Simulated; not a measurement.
All numbers below come from an electronic-structure code, DFT PBE, scalar-relativistic, plane waves, PAW. All cells share a 420 eV cutoff and Γ-centred k meshes spaced at most about 0.3 Å⁻¹ (2π included). No spin polarisation.

All energies are static (0 K, no zero-point motion).

Compare these two cells of RbAlH4, each relaxed at this level.

1.

Space group P4/mmm (No. 123). a = 3.660 Å, b = 3.660 Å, c = 5.766 Å, α = 90.00°, β = 90.00°, γ = 90.00°
| atom | site | symmetry | x | y | z |
| --- | --- | --- | --- | --- | --- |
| Rb | 1d | 4/mmm | 0.5000 | 0.5000 | 0.5000 |
| Al | 1a | 4/mmm | 0.0000 | 0.0000 | 0.0000 |
| H | 2g | 4mm | 0.0000 | 0.0000 | 0.7104 |
| H | 2f | mmm. | 0.5000 | 0.0000 | 0.0000 |

2.

Space group Pnma (No. 62). a = 9.462 Å, b = 5.912 Å, c = 7.664 Å, α = 90.00°, β = 90.00°, γ = 90.00°
| atom | site | symmetry | x | y | z |
| --- | --- | --- | --- | --- | --- |
| Rb | 4c | .m. | 0.1812 | 0.2500 | 0.6596 |
| Al | 4c | .m. | 0.0622 | 0.2500 | 0.1847 |
| H | 8d | 1 | 0.0802 | 0.0261 | 0.3095 |
| H | 4c | .m. | 0.1887 | 0.2500 | 0.0398 |
| H | 4c | .m. | 0.4048 | 0.2500 | 0.4022 |

Problem. Which would you expect to be lower, and how large is the difference?

Solution. Cell 2 is lower, by 54 meV/atom. Cell 1 has space group P4/mmm (No. 123), 12.9 Å³/atom and a gap of 2.30 eV on its mesh; cell 2 has space group Pnma (No. 62), 17.9 Å³/atom and a gap of 5.17 eV. Counting H atoms around Al and Rb (those within 1.25 times the shortest such distance or 1.15 times the sum of covalent radii; a plus sign parts nearer from farther groups), cell 1 has Rb 8+8, Al 2+4 and cell 2 has Rb 12, Al 4. The lower one is the more open, so pressure narrows the difference. In cell 1, Rb has 8 H at 2.86 Å and 8 H at 3.41 Å; Al has 2 H at 1.67 Å and 4 H at 1.83 Å; H on a site of symmetry 4mm is surrounded by 1 Al at 1.67 Å, 5 H at 2.43–2.48 Å and 4 Rb at 2.86 Å; 1 more site not described. In cell 2, Rb has 8 H at 2.89–3.14 Å, 2 H at 3.33 Å and 2 H at 3.59 Å; Al is surrounded by 4 H at 1.63–1.64 Å; around H on a site of symmetry 1 lie 1 Al at 1.64 Å, 3 H at 2.65–2.67 Å and 3 Rb at 2.97–3.14 Å; 2 more sites not described. Origin: cell 1, invented; cell 2, reached from a Materials Project cell. Shaken at random and relaxed again, cell 1 came back. Checks on cell 1: imaginary modes on a 2×2×1 q mesh (to 62i cm⁻¹).

Kohn–Sham gaps at this level usually fall short of measured ones. With hydrogen, zero-point motion can shift such differences by 10 meV/atom or more. Cells without such a test can be saddle points.
